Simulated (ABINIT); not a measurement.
MnIr: single point with PBE

MnIr:

```
Ir Mn
1.0
     2.72590    0.00000    0.00000
     0.00000    2.72590    0.00000
     0.00000    0.00000    3.64300
Ir Mn
1 1
Direct
  0.00000 0.00000 0.00000
  0.50000 0.50000 0.50000
```

```
Program             : ABINIT 10.8.3 (patched build)
Task                : single point
Functional          : PBE
Potentials or basis : JTH PAW PBE v2.0
Cutoff              : 707 eV
k mesh              : 10 × 10 × 7
Occupations         : fermi-dirac, width 0.05 eV
Spin                : collinear spin, ferromagnetic start
Starting moments    : [0.6, 4.0] μB
```

- Pressure: -9.9 GPa
- Band gap on the k mesh: none (metal or under the smearing width)
- Net moment: 1.59 μB per cell
- Site moments: Ir -0.15; Mn +1.70 μB
- Valence electrons inside the program's atomic spheres: Ir 13.56; Mn 13.20

Stress tensor (GPa, compression positive):
```
-12.43   0.00   0.00
  0.00 -12.43   0.00
  0.00   0.00  -4.95
```

Levels at points of the mesh, in eV from the Fermi level:
Spin up:
```tsv
k point	band 14	band 15	band 16	band 17	band 18	band 19
(0.00, 0.00, 0.00)	-1.03	-0.58	0.84	1.22	1.22	3.08
(0.50, 0.00, 0.00)	-1.84	-1.45	-0.78	-0.56	1.48	3.30
(0.50, 0.50, 0.00)	0.86	1.25	1.25	1.89	1.89	1.94
```
Spin down:
| k point | band 12 | band 13 | band 14 | band 15 | band 16 | band 17 |
| --- | --- | --- | --- | --- | --- | --- |
| (0.00, 0.00, 0.00) | -2.12 | -0.79 | -0.19 | 1.10 | 2.01 | 2.10 |
| (0.50, 0.00, 0.00) | -1.96 | -1.30 | -0.97 | -0.74 | 0.51 | 0.65 |
| (0.50, 0.50, 0.00) | 1.82 | 1.88 | 1.90 | 2.02 | 2.02 | 2.13 |

Run time: 3.2 min on 1 thread of Arm Neoverse V1, on a shared host, peak memory 0.22 GiB.

Caveat: small starting moments can end in a higher magnetic state in this program. The run has no spin-orbit coupling, so splittings on Ir are missing.
